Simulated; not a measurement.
A plane-wave DFT run (scalar-relativistic PAW potentials unless the input names others): input and command.

```yaml
crystal:
  lattice:
    - [3.2384772736, 1.8697357257, 6.7335119878]
    - [-3.2384772736, 1.8697357257, 6.7335119878]
    - [0.0, -3.7394714513, 6.7335119878]
  atoms:
    - { symbol: Cd, position: [0.8223553179, 0.8223553179, 0.8223553179] }
    - { symbol: Cd, position: [0.1776446821, 0.1776446821, 0.1776446821] }
    - { symbol: P, position: [0.5559690747, 0.5559690747, 0.5559690747] }
    - { symbol: P, position: [0.4440309253, 0.4440309253, 0.4440309253] }
    - { symbol: Se, position: [0.2496670627, 0.6131562944, 0.8990666068] }
    - { symbol: Se, position: [0.8990666068, 0.2496670627, 0.6131562944] }
    - { symbol: Se, position: [0.6131562944, 0.8990666068, 0.2496670627] }
    - { symbol: Se, position: [0.7503329373, 0.3868437056, 0.1009333932] }
    - { symbol: Se, position: [0.1009333932, 0.7503329373, 0.3868437056] }
    - { symbol: Se, position: [0.3868437056, 0.1009333932, 0.7503329373] }
basis:
  ecutwfc: 420
kpoints:
  mp_grid: { grid: [6, 6, 6] }
hamiltonian:
  xc: pbesol
scf:
  occupations: { method: gaussian, width: 0.02 }
  max_iter: 50
output:
  forces: true
  eigenvalues: true
  stress: true
total_charge: 0.5
```

```bash
dft run input.yaml --threads 2 --pin off --max-ram 5120MiB --backend cpu --events-out ev --progress --plain --runs-dir out
```

Abridged log:
```
Pseudopotentials: kind: paw
Pseudopotential: Cd, paw, valence charge 20, recommended cutoff 420 eV (normal)
Pseudopotential: P, paw, valence charge 5, recommended cutoff 420 eV (normal)
Pseudopotential: Se, paw, valence charge 16, recommended cutoff 420 eV (normal)
Functional definition: PBEsol
Crystal: 10 atoms, lattice volume = 244.632 Å³
Basis set: ecut = 420 eV, 4751 PW (Γ), exchange–correlation on 108×108×108 points (8 copies of the dense FFT grid, shifted against one another)
Bands: 88, of which v1, the nominal top of the filled ones, is band 73 counted from 1 (72 counted from 0)
Symmetry: 6 space group operations
Space group: R-3 (ITA 148), of the structure as read, at distance tolerance 6.3e-5 Å
k-points: 40 of 216
Initial density: superposition of atomic densities (neutral atoms scaled as one to the charged cell's electrons: chi_scale 0, normalization atom), corrected by the library's trained network
Initial wavefunctions: pseudopotential atomic-orbital guess
Functional: x = pbesol(κ = 0.804, μ = 0.12345679), c = pbesol(β = 0.046)
SCF iter   1: F=—  HF=-50400.354782 eV  |F-HF|=—  |Δ(HF+E_count)|=         —  Δρ=1.17e-2  dr2=4.49e-1  ethr=1.77e-3  ⟨swp⟩=7.0  Hψ=13423  notcnv=0  defer=34
SCF iter   2: F=—  HF=-50400.210527 eV  |F-HF|=—  |Δ(HF+E_count)|=   1.44e-1  Δρ=4.34e-3  dr2=7.47e-2  ethr=3.08e-4  ⟨swp⟩=3.1  Hψ=6310  notcnv=0  defer=260
SCF iter   3: F=—  HF=-50400.195464 eV  |F-HF|=—  |Δ(HF+E_count)|=   1.51e-2  Δρ=2.40e-3  dr2=2.37e-2  ethr=5.13e-5  ⟨swp⟩=4.0  Hψ=8269  notcnv=0  defer=260
SCF iter   4: F=—  HF=-50400.190229 eV  |F-HF|=—  |Δ(HF+E_count)|=   5.24e-3  Δρ=1.33e-3  dr2=5.63e-3  ethr=1.63e-5  ⟨swp⟩=3.0  Hψ=6288  notcnv=0  defer=260
SCF iter   5: F=—  HF=-50400.188550 eV  |F-HF|=—  |Δ(HF+E_count)|=   1.68e-3  Δρ=3.19e-4  dr2=4.83e-4  ethr=3.87e-6  ⟨swp⟩=2.0  Hψ=4610  notcnv=0  defer=260
SCF iter   6: F=—  HF=-50400.188399 eV  |F-HF|=—  |Δ(HF+E_count)|=   1.51e-4  Δρ=6.43e-5  dr2=1.23e-5  ethr=3.32e-7  ⟨swp⟩=2.0  Hψ=4399  notcnv=0  defer=260
SCF iter   7: F=—  HF=-50400.188393 eV  |F-HF|=—  |Δ(HF+E_count)|=   5.28e-6  Δρ=1.78e-5  dr2=1.11e-6  ethr=8.43e-9  ⟨swp⟩=3.4  Hψ=7427  notcnv=0  defer=260
SCF iter   8: F=-50400.188393 eV  HF=-50400.188393 eV  |F-HF|=2.50e-8  |Δ(HF+E_count)|=   1.69e-8  Δρ=5.26e-6  dr2=6.60e-8  ethr=6.87e-11  ⟨swp⟩=10.5  Hψ=18780  notcnv=0
SCF 1 converged in 8 iterations: F = -50400.188393 eV  dr2 = 6.60e-8
SCF converged after 8 iterations
Free energy (F): -50400.188393 eV
Harris-Foulkes:  -50400.188393 eV  (|F-HF|=2.50e-8)
Internal energy: -50400.185964 eV  (E = F + TS)
E sigma→0 (E₀):  -50400.187179 eV
Entropy (-TS):   -0.002429 eV (-0.243 meV/atom)
Fermi energy:    7.415480 eV
--- Forces (eV/Å), atoms counted from 1 ---
  atom   1  Cd     0.00000000     0.00000000     0.03023915
  atom   2  Cd     0.00000000     0.00000000    -0.03023915
  atom   3  P      0.00000000     0.00000000    -0.08090627
  atom   4  P      0.00000000     0.00000000     0.08090627
  atom   5  Se     0.02059963    -0.03917084     0.03206638
  atom   6  Se     0.02362313     0.03742523     0.03206638
  atom   7  Se    -0.04422276     0.00174561     0.03206638
  atom   8  Se    -0.02059963     0.03917084    -0.03206638
  atom   9  Se    -0.02362313    -0.03742523    -0.03206638
  atom  10  Se     0.04422276    -0.00174561    -0.03206638
--- Stress (GPa, compression-positive) ---
       -0.324680       0.000000       0.000000
        0.000000      -0.324680       0.000000
        0.000000       0.000000       0.022917
  P = ⅓ Tr σ = -0.2088 GPa (-2.088 kbar)
```

What should be changed?

The fault is a net charge on a solid that should be neutral, 0.5 electrons a cell too few, offset by a uniform background, so that energy and pressure hang on that convention (total_charge: not typed → 0.5, the first being the value of the sound run). Setting it back cures it. The run converged all the same, with a total energy on another zero, pressure -0.21 GPa (with the neutralising background of the charged cell), largest force 0.081 eV/Å, no gap on the mesh, so convergence alone doesn't show that an input is right. A reference run on usual settings, whose relaxation ended at this geometry, converged, and the end of its own relaxation has pressure 0.00 GPa, largest force 0.006 eV/Å, gap on the mesh 1.19 eV.

The run took 8.1 s on 2 threads of AMD EPYC 9R45 96-Core Processor (Zen 5), on a shared host, peak memory 1.1 GiB.